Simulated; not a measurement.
# WO₃: a line through an energy map, part 3 of 3

How does the energy of WO3 (P4/nmm, No. 129; 8 atoms in the cell) vary with shift of W1 along [0 0 1], at c/a of the conventional cell at fixed volume = 0.837?

DFT PBEsol, scalar-relativistic, plane waves, PAW. Earlier steps stand in the parts before.

**11. The run at (0.15 Å, 0.837)**

input.yaml reads:

```yaml
crystal:
  lattice:
    - [5.1025525112, 0.0, 0.0]
    - [0.0, 5.1025525112, 0.0]
    - [0.0, 0.0, 4.2682851756]
  atoms:
    - { symbol: W, position: [0.5, 0.0, 0.9733891022] }
    - { symbol: W, position: [0.0, 0.5, 0.0266108978] }
    - { symbol: O, position: [0.25, 0.75, 0.0] }
    - { symbol: O, position: [0.75, 0.75, 0.0] }
    - { symbol: O, position: [0.75, 0.25, 0.0] }
    - { symbol: O, position: [0.25, 0.25, 0.0] }
    - { symbol: O, position: [0.5, 0.0, 0.4895444443] }
    - { symbol: O, position: [0.0, 0.5, 0.5104555557] }
basis:
  ecutwfc: 520.0
kpoints:
  mp_grid: { grid: [6, 6, 8] }
hamiltonian:
  xc: pbesol
  pseudopotentials: { kind: paw, paw: { folder: soft_1 } }
scf:
  occupations: { method: gaussian, width: 0.05 }
output:
  forces: true
  stress: true
  eigenvalues: true
  write_density: true
  write_potential: true
  elf: true
  volumetric_format: npy
```

The run is started by

```console
$ dft run input.yaml --threads 2 --pin off --max-ram 4096MiB --backend cpu --events-out ev --progress --plain --runs-dir out
```

Output:

```text
Warning: <dir> the record states the generating functional pbe (its physics header spells it `PBE`), which answers neither for hamiltonian.xc's functional nor for the pbesol family's — results may be inconsistent (PPs are generated against a specific XC)
Warning: <dir> the record states the generating functional pbe (its physics header spells it `PBE`), which answers neither for hamiltonian.xc's functional nor for the pbesol family's — results may be inconsistent (PPs are generated against a specific XC)
Warning: RAYON_NUM_THREADS=2 ignored (pool sized by the plan → 2); use --threads N
Engine: dft, aarch64-unknown-linux-gnu
Pseudopotentials: kind: paw
Pseudopotential: W, paw, valence charge 14, recommended cutoff 420 eV (normal), <dir>
Pseudopotential: O, paw, valence charge 6, recommended cutoff 420 eV (normal), <dir>
Functional definition: PBEsol
  exchange = pbesol_x
  correlation = pbesol_c
Crystal: 8 atoms, lattice volume = 111.129 Å³
Basis set: ecut = 520 eV, 2995 PW (Γ), exchange–correlation on 80×80×64 points (8 copies of the dense FFT grid, shifted against one another)
Bands: 40, of which v1, the nominal top of the filled ones, is band 32 counted from 1 (31 counted from 0)
Symmetry: 16 space group operations
Space group: P4/nmm (ITA 129), of the structure as read, at distance tolerance 4.8e-5 Å
k-points: 50 of 288
Non-local potential: W, projectors of the file, l = 0: 3, l = 1: 2, l = 2: 2, l = 3: 1
Non-local potential: O, projectors of the file, l = 0: 2, l = 1: 2, l = 2: 1
PAW form: soft (Blöchl's): semilocal exchange-correlation on the pseudo side does not see the compensation charge
PAW frozen core: W, regenerated for the run's functional, and the local potential with it (the file was generated under x = pbe(κ = 0.804, μ = 0.2195149727645171), c = pbe(β = 0.06672455060314922))
PAW frozen core: O, regenerated for the run's functional, and the local potential with it (the file was generated under x = pbe(κ = 0.804, μ = 0.2195149727645171), c = pbe(β = 0.06672455060314922))
PAW one-centre angular grid: W, 590 points (default); XC on 64 Gauss nodes
PAW one-centre angular grid: O, 110 points (default); XC on 64 Gauss nodes
Initial density: superposition of atomic densities (chi_scale 0.1, normalization cell, long waves kept (reshape's long-wave potential 0.01 eV rms))
Initial wavefunctions: pseudopotential atomic-orbital guess
Functional: x = pbesol(κ = 0.804, μ = 0.12345679012345678), c = pbesol(β = 0.046)
SCF iter   1: F=—  HF=-23882.697190 eV  |F-HF|=—  |Δ(HF+E_count)|=         —  Δρ=1.22e-1  dr2=1.61e1  ethr=3.10e-3  ⟨swp⟩=5.8  Hψ=7437  notcnv=0  defer=8
preconditioner: auto → Resta (q_TF=auto, 2.489 Å⁻¹)  ε∞=4.9  [insulator: Δε(μ)=1.747 eV  Ē_g=12.313 eV  σ=0.050 eV  W_gap=1.00  n_scr=30 (ndim 8)  ℏωp=24.4 eV  f_vac=0.123  D(μ)=0.00/eV (n_scr^D=0)  ε∞_Penn≈4.9]
SCF iter   2: F=—  HF=-23879.703977 eV  |F-HF|=—  |Δ(HF+E_count)|=    2.99e0  Δρ=6.25e-2  dr2=3.15e0  ethr=3.10e-3  ⟨swp⟩=3.0  Hψ=4239  notcnv=0  defer=113
preconditioner: auto → LDOS  [metal: Δε(μ)=0.010 eV  Ē_g=10.929 eV  σ=0.050 eV  W_gap=0.12  n_scr=30 (ndim 8)  ℏωp=24.4 eV  f_vac=0.142  D(μ)=2.72/eV (n_scr^D=18)  β→1.0]
SCF iter   3: F=—  HF=-23879.259391 eV  |F-HF|=—  |Δ(HF+E_count)|=   4.45e-1  Δρ=1.35e-2  dr2=1.88e-1  ethr=3.10e-3  ⟨swp⟩=2.4  Hψ=3368  notcnv=0  defer=114
SCF iter   4: F=—  HF=-23879.254738 eV  |F-HF|=—  |Δ(HF+E_count)|=   4.65e-3  Δρ=4.66e-3  dr2=2.90e-2  ethr=2.94e-4  ⟨swp⟩=2.5  Hψ=3309  notcnv=0  defer=116
SCF iter   5: F=—  HF=-23879.250410 eV  |F-HF|=—  |Δ(HF+E_count)|=   4.33e-3  Δρ=1.12e-3  dr2=2.05e-3  ethr=4.53e-5  ⟨swp⟩=2.4  Hψ=2962  notcnv=0  defer=116
SCF iter   6: F=—  HF=-23879.250421 eV  |F-HF|=—  |Δ(HF+E_count)|=   1.09e-5  Δρ=1.91e-4  dr2=4.94e-5  ethr=3.20e-6  ⟨swp⟩=2.5  Hψ=3217  notcnv=0  defer=116
SCF iter   7: F=—  HF=-23879.250528 eV  |F-HF|=—  |Δ(HF+E_count)|=   1.07e-4  Δρ=4.41e-5  dr2=2.26e-6  ethr=7.72e-8  ⟨swp⟩=2.1  Hψ=3051  notcnv=0  defer=116
SCF iter   8: F=-23879.250529 eV  HF=-23879.250529 eV  |F-HF|=3.30e-8  |Δ(HF+E_count)|=   2.96e-7  Δρ=7.60e-6  dr2=7.04e-8  ethr=1.56e-10  ⟨swp⟩=13.1  Hψ=14890  notcnv=0
SCF 1 converged in 8 iterations: F = -23879.250529 eV  dr2 = 7.04e-8
SCF converged after 8 iterations
Free energy (F): -23879.250529 eV
Harris-Foulkes:  -23879.250529 eV  (|F-HF|=3.30e-8)
Internal energy: -23879.250521 eV  (E = F + TS)
E sigma→0 (E₀):  -23879.250525 eV
Entropy (-TS):   -0.000007 eV (-0.001 meV/atom)
Fermi energy:    6.065147 eV
--- Per-component energies (eV) ---
  E_band       = -723.814275
  E_kinetic    = 1839.076418
  E_local      = -5460.715785  (includes V_loc(G=0)·N_el)
  E_nonlocal   = 273.763558
  E_hartree    = 2103.998797
  E_xc         = -947.523497
  E_vxc        = -994.905851  (∫ρ·V_xc dr)
  E_paw        = -17844.810578  (= ΣΔE_a)
  E_vpaw       = -589.029691  (= ΣTr[D̂ρ^β])
  E_aug_tail   = 0.001349  (compensation charges beyond the density's cutoff)
  E_ewald      = -3843.696226
  E_core_change = 0.655443  (= ΣΔE_core)
  E_smearing   = -0.000007  (= −TS)
  E_closure    = -0.000000  (closes the sum)
  Σ components = -23879.250529   (vs F -23879.250529, Δ=0.00e0)
--- Forces (eV/Å), atoms counted from 1 ---
  atom   1  W      0.00000000     0.00000000    -3.21150363
  atom   2  W      0.00000000     0.00000000     3.21150363
  atom   3  O      0.00000000     0.00000000     0.00000000
  atom   4  O      0.00000000     0.00000000     0.00000000
  atom   5  O      0.00000000     0.00000000     0.00000000
  atom   6  O      0.00000000     0.00000000     0.00000000
  atom   7  O      0.00000000     0.00000000     2.09444568
  atom   8  O      0.00000000     0.00000000    -2.09444568
  max |Σ_I F_I| component: 6.31e-30 eV/Å
--- Stress (GPa, compression-positive) ---
       35.820306       0.000000       0.000000
        0.000000      35.820306       0.000000
        0.000000       0.000000     -43.091280
  P = ⅓ Tr σ = 9.5164 GPa (95.164 kbar)
--- Band table (eV; the first three rows and the last of 50) ---
  k-point 0: bands = ["-68.9172", "-68.9156", "-33.4855", "-33.4855", "-33.3590", "-33.3590", "-32.9237", "-32.9070", "-13.5330", "-12.9625", "-10.9222", "-10.9222", "-10.1291", "-10.0602", "-2.7949", "-2.0233", "-1.1950", "1.0303", "1.0303", "1.9944", "2.6680", "2.6680", "3.7684", "4.1015", "4.1786", "4.1786", "4.8456", "4.9181", "4.9181", "5.3224", "5.6475", "5.6475", "6.1765", "6.5110", "6.5110", "9.2996", "10.4204", "10.7784", "10.7784", "12.1654"]
  k-point 1: bands = ["-68.9173", "-68.9156", "-33.4854", "-33.4854", "-33.3589", "-33.3589", "-32.9258", "-32.9090", "-13.5276", "-12.9618", "-10.9208", "-10.9208", "-10.0586", "-9.9808", "-2.7947", "-2.0230", "-1.1906", "0.9282", "0.9282", "1.8952", "2.6708", "2.6708", "3.4872", "3.7542", "4.1787", "4.1787", "4.2166", "4.9648", "4.9648", "5.3182", "5.3182", "5.3227", "6.1780", "7.0424", "7.0424", "10.1436", "10.8264", "10.8264", "11.2060", "12.1662"]
  k-point 2: bands = ["-68.9173", "-68.9156", "-33.4851", "-33.4851", "-33.3587", "-33.3587", "-32.9307", "-32.9138", "-13.5148", "-12.9601", "-10.9174", "-10.9174", "-9.8793", "-9.7800", "-2.7941", "-2.0221", "-1.1801", "0.7064", "0.7064", "1.5560", "2.3089", "2.6848", "2.6848", "3.2761", "3.7203", "4.1788", "4.1788", "4.5555", "4.5555", "5.3235", "5.5228", "5.5228", "6.1817", "7.8236", "7.8236", "10.9643", "10.9643", "11.7288", "12.1683", "12.8441"]
  k-point 49: bands = ["-68.9165", "-68.9165", "-33.4944", "-33.4944", "-33.3497", "-33.3497", "-32.9291", "-32.9291", "-13.1875", "-13.1875", "-10.9695", "-10.9695", "-9.5319", "-9.5319", "-2.4582", "-2.4582", "0.3216", "0.3216", "0.9039", "0.9039", "1.1286", "1.1286", "2.9392", "2.9392", "3.2039", "3.2039", "3.4414", "3.4414", "4.1549", "4.1549", "5.8897", "5.8897", "8.6980", "8.6980", "10.4403", "10.4403", "11.2022", "11.2022", "13.4811", "13.4811"]
```

Wall time 22 s (2 threads of Arm Neoverse N1, shared host); peak memory 0.52 GiB.

Density in a lattice plane of the grid's cell (edges 5.10 and 5.10 Å, at 0.000 of the third edge), which holds W and O.

Values in e/Å³, 12 rows by 12 columns:
```
0.05 0.11 0.38 0.76 1.12 3.57 5.26 3.57 1.12 0.76 0.38 0.11
0.13 0.38 1.92 4.09 2.39 1.12 1.25 1.12 2.39 4.09 1.92 0.38
0.29 0.76 4.09 8.21 4.09 0.76 0.29 0.76 4.09 8.21 4.09 0.76
1.25 1.12 2.39 4.09 1.92 0.38 0.13 0.38 1.92 4.09 2.39 1.12
5.26 3.57 1.12 0.76 0.38 0.11 0.05 0.11 0.38 0.76 1.12 3.57
5.21 5.26 1.25 0.29 0.13 0.05 0.02 0.05 0.13 0.29 1.25 5.26
5.26 3.57 1.12 0.76 0.38 0.11 0.05 0.11 0.38 0.76 1.12 3.57
1.25 1.12 2.39 4.09 1.92 0.38 0.13 0.38 1.92 4.09 2.39 1.12
0.29 0.76 4.09 8.21 4.09 0.76 0.29 0.76 4.09 8.21 4.09 0.76
0.13 0.38 1.92 4.09 2.39 1.12 1.25 1.12 2.39 4.09 1.92 0.38
0.05 0.11 0.38 0.76 1.12 3.57 5.26 3.57 1.12 0.76 0.38 0.11
0.02 0.05 0.13 0.29 1.25 5.26 5.21 5.26 1.25 0.29 0.13 0.05
```
Columns run along the first of these edges and rows up along the second, over one cell in 12 and 12 even steps from the bottom left corner. Atoms in the plane (fractional): W at (0.50, 0.00), W at (0.00, 0.50), O at (0.25, 0.75), O at (0.75, 0.75), O at (0.75, 0.25), O at (0.25, 0.25).

ELF in the same plane.

Ten even steps from '0' (0.00) to '9' (0.81):
```
000234323686468632343200
003688864468886446888630
016999998434543489999961
127998789842124898789972
127996469972127996469972
124898789972127998789842
543489999961016999998434
886446888630003688864468
468632343200000234323686
037741110000000001114773
468632343200000234323686
886446888630003688864468
543489999961016999998434
124898789972127998789842
127996469972127996469972
127998789842124898789972
016999998434543489999961
003688864468886446888630
000234323686468632343200
000001114773037741110000
```
Columns run along the first of these edges and rows up along the second, over one cell in 24 and 20 even steps from the bottom left corner. Atoms in the plane (fractional): W at (0.50, 0.00), W at (0.00, 0.50), O at (0.25, 0.75), O at (0.75, 0.75), O at (0.75, 0.25), O at (0.25, 0.25).

Both are smooth fields of the valence electrons: close to the nuclei they are not physical.

The highest ELF values outside the cores: 0.83 in the shell around O, 0.6 Å from O; 0.82 beside O, off the lines to its neighbours, 0.6 Å from O.

That is 410 meV/atom from the zero.

**12. The line in numbers**

What follows sums up all 3 parts.

| shift of W1 along [0 0 1], its symmetry partners moved as symmetry demands (measured in the relaxed cell) (Å) | step | energy (meV/atom) | slope (meV/atom per Å) | pressure (GPa) | band gap on the k-mesh (eV) | largest force on an atom (eV/Å) |
| --- | --- | --- | --- | --- | --- | --- |
| −0.15 | 3 | 60 | 209 | 7.09 | 0.48 | 0.77 |
| −0.10 | 4 | 88 | 866 | 6.35 | 0.58 | 3.19 |
| −0.05 | 5 | 143 | 1282 | 6.35 | 0.67 | 4.73 |
| 0.00 | 6 | 213 | 1476 | 6.85 | 0.61 | 5.44 |
| 0.05 | 8 | 287 | 1463 | 7.67 | 0.45 | 5.39 |
| 0.10 | 10 | 356 | 1254 | 8.61 | 0.32 | 4.62 |
| 0.15 | 11 | 410 | 871 | 9.52 | 0.22 | 3.21 |

Energies count from the relaxed crystal. Slopes come from the forces (and the stress, where the cell changes), not from differences of energies.

```
                                                                            run                                                                                           outcome
                  step 7, run with xc revpbe, ecutwfc left out (against step 6)  converged; the pressure goes from 6.9 to 14.5 GPa; the gap on the mesh goes from 0.61 to 0.71 eV
step 9, run with ecutwfc 350 eV, mp_grid.shift [0.5, 0.5, 0.5] (against step 8)                                     +48.0 meV/atom; the gap on the mesh goes from 0.45 to 0.92 eV
```

What this shows: Along this line the energy keeps falling to −0.15 Å, the edge of the range. The highest point computed, at 0.15 Å, lies 349 meV/atom above the lowest. This is one cut through a surface in two coordinates; the map's lowest point lies off it. Spin-orbit coupling is left out, which matters for the bands of W.

The gaps are Kohn-Sham values of a semilocal functional, not quasiparticle or optical gaps. Such gaps usually fall short of the measured ones.
